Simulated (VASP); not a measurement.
The system is LaSi3Ir.

```xyz
5
Lattice="-2.1390 2.1390 4.9150 2.1390 -2.1390 4.9150 2.1390 2.1390 -4.9150" Properties=species:S:1:pos:R:3 pbc="T T T"
Ir    0.0000    0.0000    6.4416
La    0.0000    0.0000    0.0000
Si    0.0000    0.0000    4.0421
Si    2.1390    0.0000    2.5705
Si    0.0000    2.1390    2.5705
```

```yaml
Program: VASP 6.6.1
Task: relaxation of cell and atoms
Functional: LDA
Potentials_or_basis: VASP PAW LDA potentials, release 64 (Ir, La, Si)
Cutoff: 600 eV
k_mesh: 7 × 7 × 7
Occupations: fermi-dirac, width 0.05 eV
Spin: no spin polarisation
```

At the start: pressure -3.6 GPa; volume 17.99 Å³/atom.

Q: How do energy, volume and symmetry change on relaxing?

A: Over 6 steps the energy falls by 6.9 meV/atom and the volume is 17.50 Å³/atom (-2.7 %); space group I4mm (No. 107, to 0.05 Å).

Step by step:
| step | energy change (eV) | largest force (eV/Å) | pressure (GPa) | volume (Å³) |
| --- | --- | --- | --- | --- |
| 1 | 0.0000 | 0.3010 | -3.61 | 89.95 |
| 2 | 0.0148 | 0.3087 | 5.39 | 84.77 |
| 3 | -0.0306 | 0.2693 | 0.18 | 87.56 |
| 4 | -0.0341 | 0.0435 | -0.04 | 87.56 |
| 5 | -0.0341 | 0.0474 | -0.05 | 87.56 |
| 6 | -0.0347 | 0.0195 | -0.02 | 87.50 |

Final structure:
```
CELL_PARAMETERS angstrom
-2.11779 2.11779 4.87706
2.11779 -2.11779 4.87706
2.11779 2.11779 -4.87706
ATOMIC_POSITIONS crystal
Ir 0.65329 0.65329 0.00000
La 0.99885 0.99885 0.00000
Si 0.41169 0.41169 0.00000
Si 0.26284 0.76284 0.50000
Si 0.76284 0.26284 0.50000
```

Time and hardware: the LDA cell relaxation behind this (5 atoms in its input) took 16 min on one MPI rank of Intel Xeon Platinum 8375C (Ice Lake). Launch command: `mpirun -np 1 vasp_std > vasp.out`. The host was shared, so the time is rough.
